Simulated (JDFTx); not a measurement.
HgS:

```
CELL_PARAMETERS angstrom
0.00000 2.92585 2.92585
2.92585 0.00000 2.92585
2.92585 2.92585 0.00000
ATOMIC_POSITIONS crystal
Hg 0.00000 0.00000 0.00000
S 0.75000 0.75000 0.75000
```

Measurements of this composition are mostly on another form, of space group No. 152.

Base run:

* Program: JDFTx 1.7.0 (patched build)
* Functional: PBE
* Potentials or basis: PseudoDojo-SR-PBE-0.5-standard
* Cutoff: 898 eV
* Density cutoff: 3592 eV
* k mesh: 8 × 8 × 8
* Occupations: fermi-dirac, width 0.05 eV
* Spin: no spin polarisation

Its results: band gap on the k mesh none (metal or under the smearing width); pressure 4.1 GPa.

**Question.** The run is repeated on the same cell with these changes: functional from PBE to HLE16; density cutoff from 3592 eV to 7184 eV. What comes out?

**Answer.** Band gap on the k mesh 0.62 eV, direct; pressure -3.7 GPa.

Caveats: the empty levels aren't tightly converged; the potentials were made for a functional far from this one (some runs); the potentials were made for another functional, which shifts forces and pressure (some runs); spin-orbit coupling is left out, which moves the levels of the heavy elements (some runs).

Wall time of the runs with 2 atoms in the input: PBE single point, 2.2 min on one thread of Arm Neoverse V1; HLE16 single point, 2.2 min on one thread of Arm Neoverse V2. Launch command: `jdftx -c 1 -i HgS.in -o HgS.out`. The times give a sense of scale, and aren't a controlled comparison. The hosts were shared with other jobs.
